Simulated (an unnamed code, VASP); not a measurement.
# KCl (Sylvite) in two plane-wave programs

Wanted: the spread between two codes on one cell, functional and k mesh. The cell is taken from a series of runs on this material, whose earlier steps may have relaxed, scaled, displaced or heated it; both programs get it as it stands.

Main program and level: unnamed code; plane waves, with VASP 6.6.1 beside it; BLYP.

## Step 1: The starting structure

The structure is cubic, space group Fm-3m (No. 225). The conventional cell has a = 6.293 Å, b = 6.293 Å, c = 6.293 Å, α = 90.00°, β = 90.00°, γ = 90.00°. Nearest to K lie 6 Cl at 3.15 Å. Nearest to Cl lie 6 K at 3.15 Å. Farther neighbours and most contacts between anions are not listed.

## Step 2: VASP: relaxation of cell and atoms, BLYP

The relaxed volume is the usual yardstick between codes: in a stiff, nearly cubic crystal its relative difference is about their pressure difference at one cell divided by the bulk modulus.

Lines of VASP's logs that name or quote its potential files are left out.

The input, INCAR:

```
SYSTEM = KCl
PREC = Accurate
ENCUT = 600
EDIFF = 1E-7
ISMEAR = 0
SIGMA = 0.02
LREAL = .FALSE.
LASPH = .TRUE.
NELM = 60
ALGO = Normal
ISIF = 3
LWAVE = .FALSE.
LCHARG = .FALSE.
GGA = B5
ALDAX = 1.0
AGGAX = 1.0
AGGAC = 1.0
ALDAC = 0.0
IBRION = 2
NSW = 80
EDIFFG = -0.005
```

The input, POSCAR:

```
KCl
1.0
    0.0000000000      3.1464700000      3.1464700000
    3.1464700000      0.0000000000      3.1464700000
    3.1464700000      3.1464700000      0.0000000000
K Cl
1 1
Direct
    0.0000000000      0.0000000000      0.0000000000
    0.5000000000      0.5000000000      0.5000000000
```

The input, KPOINTS:

```
Automatic mesh
0
G
  6 6 6
  0 0 0
```

The projector-augmented-wave data sets are K_sv and Cl (PBE family, release 64).

Run with:

```
$ mpirun -np 1 vasp_std > vasp.out
```

Numbers of over 12 decimals in the logs are rounded to 6 here.

Log:

```text
[banner, memory and clock lines left out]
POSCAR found type information on POSCAR K Cl
 POSCAR found :  2 types and       2 ions
|                                                                             |
|                                                                             |
|     You enforced a specific xc type in the INCAR file but a different       |
|     [... a line on the potential file left out ...]
|     I HOPE YOU KNOW WHAT YOU ARE DOING!                                     |
|                                                                             |

 LDA part: xc-table for (Slater(with rela. corr.)+VWN5), standard interpolation
 POSCAR, INCAR and KPOINTS ok, starting setup
 FFT: planning ... GRIDC
 FFT: planning ... GRID_SOFT
 FFT: planning ... GRID
 WAVECAR not read
 entering main loop
N       E                     dE             d eps       ncg     rms          rms(c)
DAV:   1     0.120397541815E+03    0.12040E+03   -0.78859E+03   384   0.133E+03
DAV:   2    -0.262428516165E+00   -0.12066E+03   -0.11206E+03   500   0.296E+02
DAV:   3    -0.660179541768E+01   -0.63394E+01   -0.63112E+01   500   0.644E+01
DAV:   4    -0.680973527881E+01   -0.20794E+00   -0.20772E+00   704   0.103E+01
DAV:   5    -0.681088218679E+01   -0.11469E-02   -0.11469E-02   492   0.773E-01    0.366E+00
DAV:   6    -0.646235092242E+01    0.34853E+00   -0.66440E-01   472   0.439E+00    0.293E+00
DAV:   7    -0.643289857564E+01    0.29452E-01   -0.14197E-01   496   0.228E+00    0.172E+00
DAV:   8    -0.643632316519E+01   -0.34246E-02   -0.19135E-02   516   0.127E+00    0.193E-01
DAV:   9    -0.643644607837E+01   -0.12291E-03   -0.13129E-03   548   0.235E-01    0.929E-02
DAV:  10    -0.643665496968E+01   -0.20889E-03   -0.19105E-04   468   0.149E-01    0.106E-02
DAV:  11    -0.643665576525E+01   -0.79557E-06   -0.10535E-05   592   0.278E-02    0.544E-03
DAV:  12    -0.643665651114E+01   -0.74589E-06   -0.26814E-06   516   0.135E-02    0.227E-03
DAV:  13    -0.643665635769E+01    0.15344E-06   -0.28640E-07   524   0.455E-03    0.829E-04
DAV:  14    -0.643665634015E+01    0.17538E-07   -0.50757E-08   336   0.203E-03
   1 F= -.64366563E+01 E0= -.64366563E+01  d E =-.643666E+01
       N       E                     dE             d eps       ncg     rms          rms(c)
DAV:   1    -0.665732394649E+01   -0.22067E+00   -0.44329E+00   436   0.211E+01    0.339E+00
DAV:   2    -0.648942253159E+01    0.16790E+00   -0.43394E-01   500   0.589E+00    0.111E+00
DAV:   3    -0.645545761036E+01    0.33965E-01   -0.92112E-02   660   0.257E+00    0.999E-01
DAV:   4    -0.645530818336E+01    0.14943E-03   -0.59123E-03   712   0.474E-01    0.470E-01
DAV:   5    -0.645572439331E+01   -0.41621E-03   -0.40379E-03   672   0.350E-01    0.111E-01
DAV:   6    -0.645564187649E+01    0.82517E-04   -0.18617E-04   712   0.115E-01    0.348E-02
DAV:   7    -0.645563953914E+01    0.23374E-05   -0.21043E-05   628   0.394E-02    0.126E-02
DAV:   8    -0.645564053909E+01   -0.99995E-06   -0.21320E-06   488   0.146E-02    0.137E-03
DAV:   9    -0.645564066965E+01   -0.13057E-06   -0.78929E-08   388   0.238E-03    0.165E-03
DAV:  10    -0.645564062535E+01    0.44306E-07   -0.27899E-08   296   0.193E-03
   2 F= -.64556406E+01 E0= -.64556406E+01  d E =-.189843E-01
       N       E                     dE             d eps       ncg     rms          rms(c)
DAV:   1    -0.662671310030E+01   -0.17107E+00   -0.36070E+00   432   0.190E+01    0.306E+00
DAV:   2    -0.648818605679E+01    0.13853E+00   -0.35747E-01   504   0.532E+00    0.983E-01
DAV:   3    -0.646100368932E+01    0.27182E-01   -0.73942E-02   652   0.231E+00    0.884E-01
DAV:   4    -0.646084205134E+01    0.16164E-03   -0.51083E-03   728   0.445E-01    0.414E-01
DAV:   5    -0.646118040352E+01   -0.33835E-03   -0.31690E-03   668   0.308E-01    0.955E-02
DAV:   6    -0.646111447405E+01    0.65929E-04   -0.14827E-04   728   0.102E-01    0.306E-02
DAV:   7    -0.646111278900E+01    0.16851E-05   -0.15168E-05   592   0.335E-02    0.103E-02
DAV:   8    -0.646111355638E+01   -0.76738E-06   -0.15211E-06   472   0.123E-02    0.126E-03
DAV:   9    -0.646111367497E+01   -0.11860E-06   -0.41360E-08   332   0.198E-03    0.146E-03
DAV:  10    -0.646111362799E+01    0.46980E-07   -0.24043E-08   284   0.178E-03
   3 F= -.64611136E+01 E0= -.64611136E+01  d E =-.244573E-01
[... lines that VASP prints between these steps are left out, but for these:]
 reached required accuracy - stopping structural energy minimisation
```

Hardware: 1 MPI rank of an x86-64 processor (model not recorded), shared host.

Parts of OUTCAR (step 2):

```text
 ion  position               nearest neighbor table
   1  0.000  0.000  0.000-   2 3.15   2 3.15   2 3.15   2 3.15   2 3.15   2 3.15
   2  0.500  0.500  0.500-   1 3.15   1 3.15   1 3.15   1 3.15   1 3.15   1 3.15

----------------------------------------------------------------------------------------

  volume of cell :      62.3018

  direct lattice vectors                    reciprocal lattice vectors
     0.000000000  3.146470000  3.146470000    -0.158908237  0.158908237  0.158908237
     3.146470000  0.000000000  3.146470000     0.158908237 -0.158908237  0.158908237
     3.146470000  3.146470000  0.000000000     0.158908237  0.158908237 -0.158908237

 Following reciprocal coordinates:
            Coordinates               Weight
  0.000000  0.000000  0.000000      1.000000
  0.166667  0.000000  0.000000      8.000000
  0.333333  0.000000  0.000000      8.000000
  0.500000  0.000000  0.000000      4.000000
  0.166667  0.166667  0.000000      6.000000
  0.333333  0.166667  0.000000     24.000000
  0.500000  0.166667  0.000000     24.000000
 -0.333333  0.166667  0.000000     24.000000
 -0.166667  0.166667  0.000000     12.000000
  0.333333  0.333333  0.000000      6.000000
  0.500000  0.333333  0.000000     24.000000
 -0.333333  0.333333  0.000000     12.000000
  0.500000  0.500000  0.000000      3.000000
  0.500000  0.333333  0.166667     24.000000
 -0.333333  0.333333  0.166667     24.000000
 -0.333333  0.500000  0.166667     12.000000
   k-points           NKPTS =     16   k-points in BZ     NKDIM =     16   number of bands    NBANDS=     12
   number of dos      NEDOS =    301   number of ions     NIONS =      2
   total plane-waves  NPLWV =  46656
   dimension x,y,z NGX =    36 NGY =   36 NGZ =   36
   dimension x,y,z NGXF=    72 NGYF=   72 NGZF=   72
   ions per type =               1   1
   NGX,Y,Z   is equivalent  to a cutoff of  13.45, 13.45, 13.45 a.u.
   NGXF,Y,Z  is equivalent  to a cutoff of  26.90, 26.90, 26.90 a.u.
 SYSTEM =  KCl
[...]
1     -29.2754      2.00000
      2     -13.8999      2.00000
      3     -12.8101      2.00000
      4     -12.8101      2.00000
      5     -12.8101      2.00000
      6      -1.8907      2.00000
      7      -1.8907      2.00000
      8      -1.8907      2.00000
      9       3.0121      0.00000
     10       6.3456      0.00000
     11       6.3456      0.00000
     12       6.3456      0.00000

 k-point     2 :       0.1667    0.0000    0.0000
  band No.  band energies     occupation
      1     -29.2737      2.00000
      2     -13.9494      2.00000
      3     -12.8121      2.00000
      4     -12.8121      2.00000
      5     -12.7501      2.00000
      6      -2.1644      2.00000
      7      -1.9609      2.00000
      8      -1.9609      2.00000
      9       3.6040      0.00000
     10       6.1957      0.00000
     11       6.6597      0.00000
     12       6.6597      0.00000

 k-point     3 :       0.3333    0.0000    0.0000
  band No.  band energies     occupation
      1     -29.2702      2.00000
      2     -14.0361      2.00000
      3     -12.8159      2.00000
      4     -12.8159      2.00000
      5     -12.6421      2.00000
      6      -2.6173      2.00000
      7      -2.0949      2.00000
      8      -2.0949      2.00000
      9       4.8316      0.00000
     10       6.1828      0.00000
     11       7.5049      0.00000
     12       7.5049      0.00000

 k-point     4 :       0.5000    0.0000    0.0000
  band No.  band energies     occupation
      1     -29.2684      2.00000
      2     -14.0748      2.00000
      3     -12.8178      2.00000
      4     -12.8178      2.00000
      5     -12.5925      2.00000
      6      -2.8128      2.00000
      7      -2.1590      2.00000
      8      -2.1590      2.00000
      9       5.4964      0.00000
     10       6.3661      0.00000
     11       8.2414      0.00000
     12       8.2414      0.00000

------------------------ aborting loop because EDIFF is reached ----------------------------------------

  FORCE on cell =-STRESS in cart. coord.  units (eV):
  Direction    XX          YY          ZZ          XY          YZ          ZX
  --------------------------------------------------------------------------------------
  augment    -9.69245    -9.69245    -9.69245     0.00001     0.00001     0.00001
  -------------------------------------------------------------------------------------
  Total        0.0063441      0.0063441      0.0063441      0.0000000      0.0000000     -0.0000000
  in kB        0.1502538      0.1502538      0.1502538      0.0000000      0.0000000     -0.0000000
  external PRESSURE =       0.1502538 kB  Pullay stress =       0.0000000 kB

 VOLUME and BASIS-vectors are now :
 -----------------------------------------------------------------------------
  energy-cutoff  :      600.00
  volume of cell :       67.65
      direct lattice vectors                 reciprocal lattice vectors
     0.000000000  3.234007858  3.234007858    -0.154606922  0.154606922  0.154606922
     3.234007858  0.000000000  3.234007858     0.154606922 -0.154606922  0.154606922
     3.234007858  3.234007858  0.000000000     0.154606922  0.154606922 -0.154606922

 POSITION                                       TOTAL-FORCE (eV/Angst)
 -----------------------------------------------------------------------------------
      0.00000      0.00000      0.00000        -0.000000     -0.000000     -0.000000
      3.23401      3.23401      3.23401         0.000000      0.000000      0.000000
 -----------------------------------------------------------------------------------
    total drift:                                0.000000      0.000000      0.000000

  FREE ENERGIE OF THE ION-ELECTRON SYSTEM (eV)
  ---------------------------------------------------
  free  energy   TOTEN  =        -6.4611136280 eV

  energy  without entropy=       -6.4611136280  energy(sigma->0) =       -6.46111363

 reached required accuracy - stopping structural energy minimisation

[... 12 further parts left out ...]
```

## Step 3: unnamed code: relaxation of cell and atoms, BLYP

The unnamed code runs on its default PAW (the set named soft_2) files.

The same cell, functional (in two slightly different forms), mesh and smearing now go to the unnamed code.

The input, input.yaml:

```yaml
crystal:
  lattice:
    - [0.0, 3.14647, 3.14647]
    - [3.14647, 0.0, 3.14647]
    - [3.14647, 3.14647, 0.0]
  atoms:
    - { symbol: K, position: [0.0, 0.0, 0.0] }
    - { symbol: Cl, position: [0.5, 0.5, 0.5] }
kpoints:
  mp_grid: { grid: [6, 6, 6] }
hamiltonian:
  xc: blyp
scf:
  occupations: { method: gaussian, width: 0.02 }
output:
  forces: true
  stress: true
  eigenvalues: true
basis:
  ecutwfc: 420.0
relax:
  adjacent_minimum: "off"
  f_tol: 0.005
  max_steps: 60
  cell: { stress_tol: 0.03 }
```

Run with:

```
$ dft run input.yaml --threads 4 --pin off --max-ram 8192MiB --backend cpu --events-out ev --progress --plain --runs-dir out
```

Log:

```text
Engine: dft, aarch64-unknown-linux-gnu
Pseudopotentials: kind: paw
Pseudopotential: K, paw, valence charge 9, recommended cutoff 420 eV (normal), K.paw
Pseudopotential: Cl, paw, valence charge 7, recommended cutoff 420 eV (normal), Cl.paw
Functional definition: BLYP
  parameter beta = 0.0042
  parameter a = 0.04918
  parameter b = 0.132
  parameter c = 0.2533
  parameter d = 0.349
  exchange = b88_x(beta = beta)
  correlation = lyp_c(a = a, b = b, c = c, d = d)
Crystal: 2 atoms, lattice volume = 62.302 Å³
Basis set: ecut = 420 eV, 1243 PW (Γ), exchange–correlation on 60×60×60 points (8 copies of the dense FFT grid, shifted against one another)
Bands: 12, of which v1, the nominal top of the filled ones, is band 8 counted from 1 (7 counted from 0)
Symmetry: 48 space group operations
Space group: Fm-3m (ITA 225), of the structure as read, at distance tolerance 4.0e-5 Å
k-points: 16 of 216
Non-local potential: K, projectors of the file, l = 0: 3, l = 1: 2, l = 2: 2
Non-local potential: Cl, projectors of the file, l = 0: 2, l = 1: 2, l = 2: 2
PAW form: soft (Blöchl's): semilocal exchange-correlation on the pseudo side does not see the compensation charge
PAW frozen core: K, regenerated for the run's functional, and the local potential with it (the file was generated under x = pbe(κ = 0.804, μ = 0.219515), c = pbe(β = 0.066725))
PAW frozen core: Cl, regenerated for the run's functional, and the local potential with it (the file was generated under x = pbe(κ = 0.804, μ = 0.219515), c = pbe(β = 0.066725))
PAW one-centre angular grid: K, 110 points (default); XC on 64 Gauss nodes
PAW one-centre angular grid: Cl, 110 points (default); XC on 64 Gauss nodes
Initial density: superposition of atomic densities (neutral atoms: chi_scale 0, normalization atom), corrected by the library's trained network
Initial wavefunctions: pseudopotential atomic-orbital guess
Functional: x = b88, c = lyp
SCF iter   1: F=—  HF=-2632.185660 eV  |F-HF|=—  |Δ(HF+E_count)|=         —  Δρ=4.24e-3  dr2=6.87e-3  ethr=1.77e-3  ⟨swp⟩=6.1  Hψ=1223  notcnv=0
preconditioner: auto → none  [insulator: Δε(μ)=5.212 eV  Ē_g=15.295 eV  σ=0.020 eV  W_gap=1.00  n_scr=14 (ndim 8)  ℏωp=17.6 eV  f_vac=0.081  D(μ)=0.00/eV (n_scr^D=0)  ε∞_Penn≈2.3]
SCF iter   2: F=—  HF=-2632.183783 eV  |F-HF|=—  |Δ(HF+E_count)|=   1.88e-3  Δρ=1.53e-3  dr2=9.43e-4  ethr=4.29e-5  ⟨swp⟩=2.0  Hψ=492  notcnv=0
SCF iter   3: F=—  HF=-2632.183534 eV  |F-HF|=—  |Δ(HF+E_count)|=   2.49e-4  Δρ=7.64e-4  dr2=1.28e-4  ethr=5.89e-6  ⟨swp⟩=2.0  Hψ=236  notcnv=0
SCF iter   4: F=—  HF=-2632.183509 eV  |F-HF|=—  |Δ(HF+E_count)|=   2.44e-5  Δρ=2.62e-4  dr2=1.55e-5  ethr=8.00e-7  ⟨swp⟩=1.0  Hψ=192  notcnv=0
SCF iter   5: F=—  HF=-2632.183559 eV  |F-HF|=—  |Δ(HF+E_count)|=   4.90e-5  Δρ=4.64e-5  dr2=7.39e-7  ethr=9.66e-8  ⟨swp⟩=2.1  Hψ=320  notcnv=0
SCF iter   6: F=-2632.183558 eV  HF=-2632.183558 eV  |F-HF|=9.79e-10  |Δ(HF+E_count)|=   1.65e-7  Δρ=3.78e-6  dr2=2.70e-9  ethr=6.25e-10  ⟨swp⟩=5.9  Hψ=924  notcnv=0
SCF 1 converged in 6 iterations: F = -2632.183558 eV  dr2 = 2.70e-9
  greatest PAW one-centre occupation: 0.986 electrons in one spin orbital (limit 2), on the K atom at site 0 (counted from 0), in its partial waves of l = 0
relax step   1: F+E_penalty+E_count = -2632.18355837 eV  Δ(F+E_penalty+E_count) = +0.000e0 eV  max|allowed force component| = 3.721e-29 eV/Å  Δτ_max = 0.0000 Å  P = +1.510 GPa  Ω = 62.302 Å³  (6 SCF iters, dr2 threshold 1.00e-7 eV, accepted)
[...]
relax step   2: F+E_penalty+E_count = -2632.20187990 eV  Δ(F+E_penalty+E_count) = -1.832e-2 eV  max|allowed force component| = 2.754e-29 eV/Å  Δτ_max = 0.0000 Å  P = +0.643 GPa  Ω = 65.080 Å³  energy of the carried Pulay correction = -4.060e-5 eV  (5 SCF iters, dr2 threshold 2.00e-7 eV, accepted)
[...]
relax step   3: F+E_penalty+E_count = -2632.20678095 eV  Δ(F+E_penalty+E_count) = -4.901e-3 eV  max|allowed force component| = 3.813e-30 eV/Å  Δτ_max = 0.0000 Å  P = +0.085 GPa  Ω = 67.306 Å³  energy of the carried Pulay correction = -7.188e-5 eV  (5 SCF iters, dr2 threshold 2.00e-7 eV, accepted)
[...]
relax step   4: F+E_penalty+E_count = -2632.20687526 eV  Δ(F+E_penalty+E_count) = -9.432e-5 eV  max|allowed force component| = 2.835e-30 eV/Å  Δτ_max = 0.0000 Å  P = +0.006 GPa  Ω = 67.657 Å³  energy of the carried Pulay correction = -7.672e-5 eV  (4 SCF iters, dr2 threshold 1.79e-8 eV, accepted)
[...]
relax step   5: F+E_penalty+E_count = -2632.20697487 eV  Δ(F+E_penalty+E_count) = -9.960e-5 eV  max|allowed force component| = 2.367e-30 eV/Å  Δτ_max = 0.0000 Å  P = +0.008 GPa  Ω = 67.657 Å³  stress off target by 8.19e-3 GPa  SCF on the basis re-selected at this cell (its energy is not comparable with the rows above)  (5 SCF iters)
basis re-selected at this cell: Δ(F+E_penalty+E_count) = -9.960e-5 eV, ΔP = +0.002 GPa vs the last step (what re-selecting the basis moved, of the pressure what is left beyond the Pulay correction that the steps carried, after the strain that the cell walked since its last selection, with what the two solves' SCF thresholds leave and, on support functions, any second-order correction that the steps lacked; it is no measure of the basis error at this ecutwfc). The dense FFT grid was sized anew with the basis: this SCF ran on 32×32×32 points, the steps before it on 30×30×30, so part of this shift can come from that change (see relax.cell in the input reference). [rest of the remark cut]
SCF converged after 5 iterations
Free energy (F): -2632.206975 eV
Harris-Foulkes:  -2632.206975 eV  (|F-HF|=4.37e-11)
Internal energy: -2632.206975 eV  (E = F + TS)
E sigma→0 (E₀):  -2632.206975 eV
Fermi energy:    3.037637 eV
--- Per-component energies (eV) ---
  E_band       = -137.266913
  E_kinetic    = 415.927353
  E_local      = -872.698443  (includes V_loc(G=0)·N_el)
  E_nonlocal   = 42.450878
  E_hartree    = 293.658648
  E_xc         = -240.506330
  E_vxc        = -283.621350  (∫ρ·V_xc dr)
  E_paw        = -1454.804962  (= ΣΔE_a)
  E_vpaw       = -26.642756  (= ΣTr[D̂ρ^β])
  E_aug_tail   = 0.000091  (compensation charges beyond the density's cutoff)
  E_ewald      = -816.271013
  E_core_change = 0.036804  (= ΣΔE_core)
  E_smearing   = -0.000000  (= −TS)
  E_closure    = -0.000000  (closes the sum)
  Σ components = -2632.206975   (vs F -2632.206975, Δ=0.00e0)
--- Forces (eV/Å), atoms counted from 1 ---
  atom   1  K     -0.00000000     0.00000000    -0.00000000
  atom   2  Cl     0.00000000    -0.00000000     0.00000000
  max |Σ_I F_I| component: 4.24e-30 eV/Å
--- Stress (GPa, compression-positive) ---
        0.008191      -0.000000      -0.000000
       -0.000000       0.008191      -0.000000
       -0.000000      -0.000000       0.008191
  P = ⅓ Tr σ = 0.0082 GPa (0.082 kbar)
--- Band table (eV; the first three rows and the last of 16) ---
  k-point 0: bands = [... 4 lower, -10.3266, 0.5908, 0.5908, 0.5908, 5.4843, 8.8142, 8.8142, 8.8142]
  k-point 1: bands = [... 4 lower, -10.2686, 0.3170, 0.5205, 0.5205, 6.0767, 8.6660, 9.1260, 9.1260]
  k-point 2: bands = [... 4 lower, -10.1635, -0.1356, 0.3863, 0.3863, 7.3029, 8.6568, 9.9637, 9.9637]
  k-point 15: bands = [... 4 lower, -10.2759, 0.0747, 0.2237, 0.2674, 7.8013, 9.1520, 9.2689, 10.2698]
--- Relaxed structure (4 steps of the walk, 4 accepted, 1 SCFs on fresh bases) ---
  F+E_penalty+E_count = -2632.20697487 eV   max|allowed force component| = 2.367e-30 eV/Å   (the final SCF, on the basis selected at the relaxed cell)
  cell:  # Å, volume = 67.6574 Å³
    - [0, 3.234163, 3.234163]
    - [3.234163, 0, 3.234163]
    - [3.234163, 3.234163, 0]
  atoms:
    - { symbol: K, position: [0, 0, 0] }
    - { symbol: Cl, position: [0.5, 0.5, 0.5] }
```

The job ended after 1.4 s (4 threads of Arm Neoverse V2, shared host; peak memory 0.32 GiB).

In the SCF lines HF is the Harris–Foulkes energy and dr2 the Hartree energy of the density residual, in eV; the loop may stop once dr2 is under the threshold and the program's other checks hold. Hψ counts applications of the Hamiltonian.

## Step 4: Side by side

Known differences besides the potentials themselves: the cutoff is 420 eV in the unnamed code and 600 eV in VASP; the unnamed code makes its cores anew for this functional, VASP keeps those of its PBE data sets; VASP's log shows a relativistic correction to its local exchange, the unnamed code's none; the unnamed code adds a Pulay correction to the stress that steers its cell, VASP none. Total energies have different zeros and are not compared.

Both answers:

```
                                         quantity  unnamed  VASP  difference
                                      volume (Å³)   67.66  67.65     +0.01 %
edge a after relaxation, in the typed setting (Å)   4.574  4.574     +0.00 %
```

## Step 5: Results

```json
{"difference in volume (relaxation of cell and atoms, BLYP)": "0.014 %"}
```

What this shows: The difference in volume is 0.014 % (relaxation of cell and atoms, BLYP), within the 1.2 % picked in this series as the mark of a large difference, as far as the stopping tolerances let one tell. Such differences can come from data sets, numerical settings and the points named under the comparisons, not from the functional's error against experiment.

[Lines on the potential files, build, host, timing and source positions are cut from VASP's logs without a mark.]

[Logs are printed without paths, hosts, clocks, repeated set-up lines and the standing remarks that a program may print on its own settings, such as how far it seeks lower states.]

[Hosts, paths, dates, database ids (printed as entryN), source tags and the programs' standing remarks are cut or masked in the printed files.]

[VASP runs that did not converge can be left out without a line of their own.]
